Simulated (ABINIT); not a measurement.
Wanted: the native input for an ABINIT 10.8.3 (patched build) run.

```
Task                                            : single point
Functional                                      : PBE
Potentials or basis                             : JTH PAW PBE v2.0
Cutoff                                          : 626 eV
k mesh                                          : 7 × 7 × 7
Occupations                                     : fermi-dirac, width 0.05 eV
Spin                                            : no spin polarisation
Fine-grid cutoff                                : 1224.51 eV
Exchange and correlation inside the PAW spheres : full angular mesh (pawxcdev 0, this build's default; the released program takes 1)
```

The structure of SrNbO3 lies in POSCAR:

```
SrNbO3
1.0
    4.0696897567      0.0000000000      0.0000000000
    0.0000000000      4.0696897567      0.0000000000
    0.0000000000      0.0000000000      4.0696897567
Nb Sr O
1 1 3
Direct
    0.0000000000      0.0000000000      0.0000000000  Nb
    0.5000000000      0.5000000000      0.5000000000  Sr
    0.5000000000      0.0000000000      0.0000000000  O
    0.0000000000      0.0000000000      0.5000000000  O
    0.0000000000      0.5000000000      0.0000000000  O
```

The cell comes from a database or a generator and needn't be the stable form of this composition.

The input as run:

run.abi

```
# Pseudopotentials
pp_dirpath "./"
pseudos "Nb.GGA_PBE-JTH.xml, Sr.GGA_PBE-JTH.xml, O.GGA_PBE-JTH.xml"

# Structure
structure "poscar:POSCAR"
natom 5

# Plane-wave basis
ecut 23.0
pawecutdg 45.0

# k points
kptopt 1
ngkpt 7 7 7
nshiftk 1
shiftk 0.0 0.0 0.0

# Exchange and correlation
ixc 11

# Bands and occupations
nband 25
occopt 3
tsmear 0.00183747

# SCF cycle
nstep 100
tolvrs 1.0e-9

# Output
iomode 3
prtwf 0
prtden 0
prteig 0
prtebands 0
enunit 1
```

Potentials or basis: JTH PAW PBE v2.0.

Launch:

```sh
$ abinit run.abi > log 2>&1
```

Results of the run:

```json
{"Pressure": "-1.7 GPa", "Band gap on the k mesh": "none (metal or under the smearing width)", "Valence electrons inside the program's atomic spheres": "Nb 10.11; Sr 7.28; O 4.58"}
```

Caveat: an odd number of electrons without spin polarisation forces a metal; a magnetic or distorted state may lie lower.

Run time: 55 s on 1 thread of Arm Neoverse V1, on a shared host, peak memory 0.15 GiB.
